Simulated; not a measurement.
F in its lowest state found on the top face of a (100) slab of Sn (I4/mmm (No. 139)), 5 planes, outer planes Sn (top) and Sn (bottom); 1 a cell of 16.39 Å², its atoms last:

```
CELL_PARAMETERS angstrom
3.23465 0.00000 0.00000
0.00000 5.06776 0.00000
0.00000 0.00000 25.46931
ATOMIC_POSITIONS crystal
Sn 0.50000 0.50000 0.33374
Sn 0.00000 0.00000 0.39724
Sn 0.50000 0.50000 0.45351
Sn 0.00000 0.00000 0.52127
Sn 0.50000 0.50000 0.58511
F 0.00000 0.50000 0.64428
```

Computed with DFT PBEsol, scalar-relativistic, plane waves, PAW. Cutoff 420 eV; k points 9×6×1 on the computed 6-atom cell (Γ-centred); Gaussian smearing, width 0.10 eV; no spin polarisation. A dipole correction removes the field between periodic images along c.

The clean top face has a work function of 4.17 eV. Adsorption changes the slab's dipole along +c by Δp = -0.1474 e·Å a cell (-0.71 D an adsorbate).

Question: What change of work function does the Helmholtz equation give?

Answer: A sheet of dipoles makes a step in an electron's potential energy of −e·Δp/(ε0·A), and e/ε0 = 180.95 eV·Å for Δp in e·Å: −180.95 × (-0.1474)/16.39 = +1.63 eV. This is the change of φ(top) − φ(bottom). If the bottom face is unmoved, φ(top) becomes 5.80 eV.

Question: How does that compare with the calculation?

Answer: φ(top) changes by +1.57 eV and φ(bottom) by -0.06 eV, so their difference changes by +1.63 eV. The slab is thin enough for the adsorbate to shift the Fermi level against the bottom face too.

Question: What does the sign say about the electrons?

Answer: The change of dipole points into the surface (negative end outward), so the work function rises. Electrons gather on the vacuum side. Δp also holds the adsorbate's own dipole and the moves of the surface atoms, so it isn't a charge transfer alone.

Spin polarisation was left out, and a magnetic state may lie lower.

The reference crystal is a form of Sn, which isn't its usual structure.

Wall times, where recorded: PBEsol cell relaxation, 20 s on one thread; PBEsol relaxation (4 runs, 5 to 6 atoms), 35 to 66 s each on 2 threads; PBEsol single point, 2.4 min on 4 threads. They ran on various Arm Neoverse and Intel Xeon processors (where recorded). The times give a sense of scale, and aren't a controlled comparison. Some hosts were shared, so the times are rough. The program was a development build.
